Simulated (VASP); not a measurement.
# Settings for CdI₂: layer in an electric field

CdI₂, sheet, 6 atoms in the cell. PBE; PAW potentials I, Cd (PBE set). VASP 6.6.1.

Wanted: polarisability along the normal within 2 %.

Vacuum (Å): 14; k-point spacing in the plane (1/Å): 0.25; Starting cell: layer relaxed first with the same functional; Layers: 2.

POSCAR:
```
CdI2
1.0
    4.3315698368      0.0000000000      0.0000000000
    6.4973547552      3.7512495170      0.0000000000
    0.0000000000      0.0000000000     23.8599135027
I Cd
4 2
Direct
    0.0000000000      1.0000000000      0.2933791021
    0.0000000002      0.3333333332      0.4376121439
    0.5000000000      1.0000000000      0.5623878561
    0.5000000002      0.3333333332      0.7066208979
    0.0000000001      0.6666666666      0.3654956232
    0.5000000001      0.6666666666      0.6345043772
```

## Field step (eV/A)

| Field step (eV/A) | Polarisability along the normal (Å³ per cell) | Time (s) |
|---|---|---|
| 0.3 | 14.11 | 1033 |
| 0.2 | 14.13 | 1223 |
| 0.1 (reference) | 14.1 | 1029 |

Chosen: 0.3, the loosest value from which every tighter one stays within half of the tolerance.

## The input

INCAR.step1:
```
SYSTEM = CdI2
PREC = Accurate
ENCUT = 360
EDIFF = 1E-7
ISMEAR = 0
SIGMA = 0.02
LREAL = .False.
LASPH = .True.
ALGO = Normal
NELM = 150
LWAVE = .False.
LCHARG = .False.
GGA = PE
KPAR = 4
LDIPOL = .True.
IDIPOL = 3
DIPOL = 0.5 0.5 0.5
AMIN = 0.01
EFIELD = -0.3
```

INCAR.step2, as INCAR.step1 but for:
```
- EFIELD = -0.3
```

INCAR.step3 changes the same tag again: EFIELD = 0.3.

KPOINTS:
```
Automatic mesh
0
Gamma
  12 7 1
  0 0 0
```

Commands (each step's output is kept before the next begins):
```
cat potpaw_PBE.64/I/POTCAR potpaw_PBE.64/Cd/POTCAR > POTCAR
cp INCAR.step1 INCAR
mpirun -np 4 vasp_std > vasp.out
rm WAVECAR CHG
cp INCAR.step2 INCAR
mpirun -np 4 vasp_std > vasp.out
rm WAVECAR CHG
cp INCAR.step3 INCAR
mpirun -np 4 vasp_std > vasp.out
```

Limits: The ions are held, so this is the electronic part of the response; the two layers are stacked at a typed spacing and shift, which needn't be a natural stacking, and only the single layer was relaxed.

The chosen input took VASP 6.6.1 1033 s on 4 cores (Intel Xeon Platinum 8488C (Sapphire Rapids)), a shared host.
